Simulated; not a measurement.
PIr2: course of a relaxation

Level of theory: DFT PBE, scalar-relativistic, plane waves, PAW. Run with 420 eV cutoff, 10×10×6 k-mesh, Gaussian smearing of 0.10 eV, no spin polarisation.

What was changed: biaxial strain in the a-b plane, c and atoms relaxed: -1.5 %.

Spin–orbit coupling is left out, which can shift energies with elements as heavy as these.

Input:

```yaml
crystal:
  lattice:
    - [2.7510631161, 2.7510631161, 0.0]
    - [-2.7510631161, 2.7510631161, 0.0]
    - [0.0, 0.0, 5.6361881912]
  atoms:
    - { symbol: P, position: [0.0, 0.0, 0.0] }
    - { symbol: P, position: [0.5, 0.5, 0.5] }
    - { symbol: Ir, position: [0.0, 0.5, 0.75] }
    - { symbol: Ir, position: [0.5, 0.0, 0.75] }
    - { symbol: Ir, position: [0.5, 0.0, 0.25] }
    - { symbol: Ir, position: [0.0, 0.5, 0.25] }
basis:
  ecutwfc: 420
kpoints:
  mp_grid: { grid: [10, 10, 6] }
hamiltonian:
  xc: pbe
scf:
  occupations: { method: gaussian, width: 0.1 }
output:
  forces: true
  stress: true
  eigenvalues: true
relax:
  adjacent_minimum: "off"
  f_tol: 0.008
  max_steps: 40
  cell: { stress_tol: 0.05, fix: [a, b, gamma] }
```

F is the free energy. Steps run on the plane waves of an earlier cell, but the last one, and at times one on the way, on a freshly chosen basis, so a repeated geometry can differ a little in energy. The held parts of the cell keep their stress, so P needn't end at zero.

Steps:

```
step F − F(1) (eV) largest force component (eV/Å) V (Å³/atom) P (GPa)
   1         0.0000                           0.000       14.219     6.48
   2        -0.0005                           0.000       14.165     7.61
   3        -0.0008                           0.000       14.188     7.13
   4        -0.0007                           0.000       14.188     7.13
```

Relaxed structure:

```xyz
6
Lattice="2.7511 2.7511 0.0000 -2.7511 2.7511 0.0000 0.0000 0.0000 5.6238" Properties=species:S:1:pos:R:3 pbc="T T T"
P     0.0000    0.0000    0.0000
P     0.0000    2.7511    2.8119
Ir   -1.3755    1.3755    4.2179
Ir    1.3755    1.3755    4.2179
Ir    1.3755    1.3755    1.4060
Ir   -1.3755    1.3755    1.4060
```

It takes space group I4/mmm (No. 139, tetragonal). The conventional cell has a = 3.891 Å, b = 3.891 Å, c = 5.624 Å, α = 90.00°, β = 90.00°, γ = 90.00°. P (site symmetry 4/mmm) is surrounded by 8 Ir at 2.40 Å. Ir (site symmetry -4m2) has 4 P at 2.40 Å and 6 Ir at 2.75 to 2.81 Å as nearest neighbours.

The run converged. The run took of the order of 90 core-seconds.